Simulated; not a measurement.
The system is YZn.

```
CELL_PARAMETERS angstrom
3.56000 0.00000 0.00000
0.00000 3.56000 0.00000
0.00000 0.00000 3.56000
ATOMIC_POSITIONS crystal
Y 0.00000 0.00000 0.00000
Zn 0.50000 0.50000 0.50000
```

```yaml
Program: an electronic-structure code
Task: single point
Functional: PBE
Potentials_or_basis: all-electron LAPW, scalar-relativistic
Cutoff: 182 eV (chosen from the basis error)
Basis_error_allowed: 0.001 eV/atom
k_mesh: 8 × 8 × 8
Occupations: fermi-dirac, width 0.05 eV
Spin: no spin polarisation
```

On this cell: pressure 1.1 GPa; largest force zero by symmetry; band gap on the k mesh none (metal or under the smearing width).

The same run follows on a disturbed copy (atoms moved at random, drawn with an rms of 0.05 Å):

```
Y Zn
1.0
     3.56000    0.00000    0.00000
     0.00000    3.56000    0.00000
     0.00000    0.00000    3.56000
Y Zn
1 1
Direct
  0.00131 0.99038 0.99347
  0.48564 0.49526 0.49622
```

Task: What does the disturbed cell give?

Result: The energy (extrapolated to zero smearing) moves by +2.5 meV/atom; pressure 1.1 GPa; largest force 0.169 eV/Å; band gap on the k mesh none (metal or under the smearing width).

Forces in eV/Å, atoms in the order of the input:
```
Y   -0.159  0.050  0.028
Zn   0.159 -0.050 -0.028
```

Of two timed runs behind this (PBE single point; inputs of 2 atoms), the shorter took 4.4 s of wall time and the longer 41 s, on one thread of Intel Xeon 6975P-C (Granite Rapids). Launch command: `dft run input.yaml --threads 1 --pin off --max-ram 3072MiB --backend cpu --events-out ev --progress --plain --runs-dir out`. The hosts were shared with other jobs. The program was a development build.
